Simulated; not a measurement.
Set up this calculation, as the native input.

* Task: band structure
* Functional: r2SCAN
* Potentials or basis: all-electron LAPW, scalar-relativistic
* Cutoff: 79 eV (chosen from the basis error)
* Basis error allowed: 0.001 eV/atom
* k mesh: 8 × 8 × 8
* Occupations: fermi-dirac, width 0.05 eV
* Spin: no spin polarisation

Ca:

```xyz
1
Lattice="0.0000 2.7942 2.7942 2.7942 0.0000 2.7942 2.7942 2.7942 0.0000" Properties=species:S:1:pos:R:3 pbc="T T T"
Ca    0.0000    0.0000    0.0000
```

One way to write it, as run:

input.yaml

```yaml
crystal:
  lattice:
    - [0.0, 2.7942, 2.7942]
    - [2.7942, 0.0, 2.7942]
    - [2.7942, 2.7942, 0.0]
  atoms:
    - { symbol: Ca, position: [0.0, 0.0, 0.0] }
kpoints:
  mp_grid: { grid: [8, 8, 8] }
  band_path:
    path:
      - [0.0, 0.0, 0.0]
      - [0.5, 0.0, 0.5]
      - [0.5, 0.25, 0.75]
      - [0.375, 0.375, 0.75]
      - [0.0, 0.0, 0.0]
      - [0.5, 0.5, 0.5]
      - [0.625, 0.25, 0.625]
      - [0.5, 0.25, 0.75]
    npoints: 8
scf:
  occupations: { method: fermi_dirac, width: 0.05 }
hamiltonian:
  xc: r2scan
  pseudopotentials: { kind: all_electron, lapw: { basis_error: 0.001 } }
output:
  forces: true
  stress: true
  eigenvalues: true
```

Potentials or basis: all-electron LAPW, scalar-relativistic.

Run with:

```console
$ dft run input.yaml --threads 1 --pin off --max-ram 3072MiB --backend cpu --events-out ev --progress --plain --runs-dir out
```

Results of the run:

| Quantity | Value |
| --- | --- |
| Pressure | -0.2 GPa |
| Band gap along the path | none (metal or under the smearing width) |

Run time: 2.2 s on 1 thread of Intel(R) Xeon(R) Platinum 8488C (Sapphire Rapids), on a shared host, peak memory 0.28 GiB.
